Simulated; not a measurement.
Runs of the program on TiNi. The structure is monoclinic, space group P2_1/m (No. 11). The conventional cell has a = 2.884 Å, b = 4.106 Å, c = 4.667 Å, α = 90.00°, β = 97.94°, γ = 90.00°. Ni (site symmetry m) has 7 Ti at 2.51 to 2.62 Å and 4 Ni at 2.61 to 2.88 Å as nearest neighbours. Ti (site symmetry m) has 7 Ni at 2.51 to 2.62 Å and 2 Ti at 2.88 Å as nearest neighbours.

```tsv
fixed moment (μB)	pressure (GPa)	moment (μB)	largest force (eV/Å)
5.0	2.6	5.00	0.93
4.0	-0.6	4.00	(a)
1.0	-5.5	1.00	0.09
8.0	16.6	8.00	1.21
3.0	(b)	3.00	0.37
```

Alike in all rows: task single point; level PBEsol; potentials or basis built-in PAW; spin collinear, ferromagnetic start; cell as given; k mesh 8 × 6 × 5; cutoff (eV) 420; smearing fermi-dirac 0.05 eV.

Question: Estimate the missing entries.

Answer: (a) 0.63; (b) -2.9.

Caveats: the total moment is fixed, so each spin has its own Fermi level; the PAW data sets come from PBE, with cores solved anew for the run's functional, which leaves a small shift of forces and pressure; the thresholds are loose for stress; forces of over 1 eV/Å show positions far from the minimum, so gaps and moduli don't describe the material at rest (some runs).

Cost: 5 timed runs behind this (PBEsol single point; inputs of 4 atoms) took 23 to 37 s of wall time each (median 27 s), on 2 threads of Intel Xeon at 2.5 GHz (Skylake/Cascade Lake). The hosts were shared, so the times are rough. The program was a development build.
